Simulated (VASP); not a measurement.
Input of a VASP 6.6.1 run:

The input INCAR:

```
PREC = Accurate
ENCUT = 580
EDIFF = 1E-7
ISMEAR = -1
SIGMA = 0.05
LREAL = F
LASPH = T
NELM = 60
ALGO = Normal
ISIF = 3
LWAVE = F
LCHARG = F
GGA = PE
IBRION = 2
NSW = 60
EDIFFG = -0.02
```

File KPOINTS:

```
Automatic mesh
0
Gamma
  7 7 5
```

POSCAR

```
ZrO2
1.0
    3.5961000000      0.0000000000      0.0000000000
    0.0000000000      3.5961000000      0.0000000000
    0.0000000000      0.0000000000      5.1770000000
Zr O
2 4
Direct
    0.5000000000      0.5000000000      0.5000000000
    0.0000000000      0.0000000000      0.0000000000
    0.5000000000      0.0000000000      0.7970000000
    0.5000000000      0.0000000000      0.2970000000
    0.0000000000      0.5000000000      0.7030000000
    0.0000000000      0.5000000000      0.2030000000
```

Potentials or basis: VASP PAW PBE potentials, release 64 (Zr_sv, O).

The run is started by

```bash
$ cat potpaw_PBE.64/Zr_sv/POTCAR potpaw_PBE.64/O/POTCAR > POTCAR
$ mpirun -np 1 vasp_std > vasp.out
```

Problem. What does it give for the relaxed cell?

Solution. a = 3.623 Å, b = 3.623 Å, c = 5.272 Å, α = 90.00°, β = 90.00°, γ = 90.00°.

Problem. Estimate the band gap on the k mesh.

Solution. 4.02 eV, indirect (least direct gap 4.11 eV).

Problem. What does it give for the space group after relaxing (to 0.05 Å)?

Solution. P4_2/nmc (No. 137).

Stress tensor (GPa, compression positive):
```
-0.10  0.00  0.00
 0.00 -0.10  0.00
 0.00  0.00  0.27
```

Caveat: an odd mesh through Γ misses points on the zone boundary, where band edges often lie. PBE usually gives volumes a little too large and moduli too small.

The PBE cell relaxation behind this (6 atoms in its input) needed 5.1 min of wall time on one MPI rank of Intel Xeon 6975P-C (Granite Rapids). The host was shared with other jobs.
